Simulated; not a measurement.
# Property card for InAg$_{3}$

Method: DFT PBE, scalar-relativistic, plane waves, PAW.

Cutoff 420 eV; k points 10×10×10 on the computed 4-atom cell (Γ-centred); Gaussian smearing, width 0.10 eV; no spin polarisation.

The structure is relaxed at this level of theory with its symmetry kept. Whether it is the stable form of this composition wasn't checked.

```
CELL_PARAMETERS angstrom
4.23492 0.00000 0.00000
0.00000 4.23492 0.00000
0.00000 0.00000 4.23492
ATOMIC_POSITIONS crystal
In 0.00000 0.00000 0.00000
Ag 0.00000 0.50000 0.50000
Ag 0.50000 0.00000 0.50000
Ag 0.50000 0.50000 0.00000
```

| Item | Value |
| --- | --- |
| Space group | Pm-3m (No. 221) |
| Volume per atom | 18.99 Å³ |
| Formation energy from the elements' standard states (uncorrected) | -0.041 eV/atom |
| Kohn–Sham band gap | none (metal) |
| Density of states at the Fermi level | 1.25 states/eV per cell |
| Löwdin character within 0.5 eV of the Fermi level | In 5p 47 %, Ag 5s 19 %, Ag 4d 13 %, In 5s 10 %, unprojected 11 % |
| Bulk modulus | 79 GPa |
| Its pressure derivative | 5.8 |
| Bader charges (e) | In (1 in the cell) 0.44, Ag (3 in the cell) -0.15 |

Run times: 11 of the runs behind this needed 4.6 to 51 s of wall time each (median 6.4 s), on one thread (processor not recorded). For example: PBE single point (8 runs), 5.6 to 32 s each; PBE cell relaxation, 51 s. This isn't a like-for-like benchmark. The program was a development build.
